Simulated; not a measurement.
Write the native input for the unnamed code that does the following.

```yaml
Task: single point
Functional: PBE
Potentials_or_basis: all-electron LAPW, scalar-relativistic
Cutoff: 189 eV (chosen from the basis error)
Basis_error_allowed: 0.001 eV/atom
k_mesh: 8 × 8 × 8
Occupations: gaussian, width 0.1 eV
Spin: no spin polarisation
```

Crystal: ThAs.

```
Th As
1.0
     4.22284    0.00000    0.00000
     2.11142    3.65709    0.00000
     2.11142    1.21903    3.44794
Th As
1 1
Direct
  0.00000 0.00000 0.00000
  0.50000 0.50000 0.50000
```

The cell isn't the ideal one: the cell as VASP's run set it.

One way to write it, as run:

input.yaml

```yaml
crystal:
  lattice:
    - [4.2228417, 0.0, 0.0]
    - [2.11142085, 3.6570881884, 0.0]
    - [2.11142085, 1.2190293961, 3.4479358098]
  atoms:
    - { symbol: Th, position: [0.0, 0.0, 0.0] }
    - { symbol: As, position: [0.5, 0.5, 0.5] }
kpoints:
  mp_grid: { grid: [8, 8, 8] }
scf:
  occupations: { method: gaussian, width: 0.1 }
hamiltonian:
  xc: pbe
  pseudopotentials: { kind: all_electron, lapw: { basis_error: 0.001 } }
output:
  forces: true
  stress: true
  eigenvalues: true
```

Potentials or basis: all-electron LAPW, scalar-relativistic.

Launch:

```bash
$ dft run input.yaml --threads 2 --pin off --max-ram 6144MiB --backend cpu --events-out ev --progress --plain --runs-dir out
```

It gave:

The pressure is 2.1 GPa. The band gap on the k mesh is none (metal or under the smearing width).

Caveat: spin-orbit coupling is left out, which moves the levels of the heavy elements.

It took 3.7 s on 2 threads of Arm Neoverse V2 (shared host), peak memory 0.3 GiB.
